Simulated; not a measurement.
# InGaAs₂: enthalpy against pressure

InGaAs₂, P-4m2, a = 4.144 Å, c = 5.904 Å. The structure is a Materials Project entry; whether it is the stable form wasn't checked. The program: PBEsol, PAW, 420 eV, Γ-centred 10×10×8 mesh on 4 atoms, Gaussian smearing 0.10 eV; no spin polarisation. Cell and atoms are relaxed at each pressure, and no other structure is tried, so the rows at high pressure may lie past a change of phase. y is the enthalpy over the state at zero pressure; there V0 = 25.348 Å³/atom. The pressures are the targets, met within 0.02 GPa.

```tsv
P (GPa)	y (eV/atom)
-2.0	-0.3218
0.0	0.0000
2.0	0.3114
5.0	0.7625
10.0	1.4802
20.0	?
40.0	5.2527
```

Task: Fit y = c1 P + c2 P² + c3 P³ to the other rows, say what c1 and c2 mean, and predict the missing value.

Result: Least squares on the rows shown. y = 0.15804 P − 0.0011185 P² + 1.1263×10⁻⁵ P³. Since dH/dP = V, c1 is V0: 0.15804 eV/GPa × 160.2 = 25.318 Å³ against 25.348; c2 = −V0/(2B0) gives B0 = 71 GPa, where a Birch–Murnaghan fit to the volumes of the same runs (not shown) gives 61 GPa: a cubic over this range folds the higher terms into c2. Above P = −c2/(3 c3) = 33 GPa the cubic's slope, the volume, would rise with pressure, so the form fails there. At P = 20.0 the fit asked for gives 2.8035 eV/atom. The run gave 2.8210 eV/atom, so the fit is 0.0175 eV/atom too low, 0.31 % of the span of the series, against an rms of 0.0008 eV/atom on the fitted rows. With a term in P⁴ added, a fit to the same known rows predicts 2.8330 eV/atom, a smaller miss on the other side. Also, this row ran on the mesh 12×12×8, its neighbour on 10×10×8, which can shift it a little.

The mesh isn't the same in all rows (10×10×8, 12×12×8).

Run times: 11 of the runs behind this (inputs of 4 atoms) took 88 s to 8 min of wall time each (median 4.1 min), on one thread of AMD EPYC (Zen 3) or Arm Neoverse V1. Among them: PBEsol cell relaxation, 3.7 min. Launch command: `dft run input.yaml --threads 1 --pin off --max-ram 2560MiB --backend cpu --events-out ev --progress --plain --runs-dir out`. The hosts were shared, so the times are rough. The program was a development build.
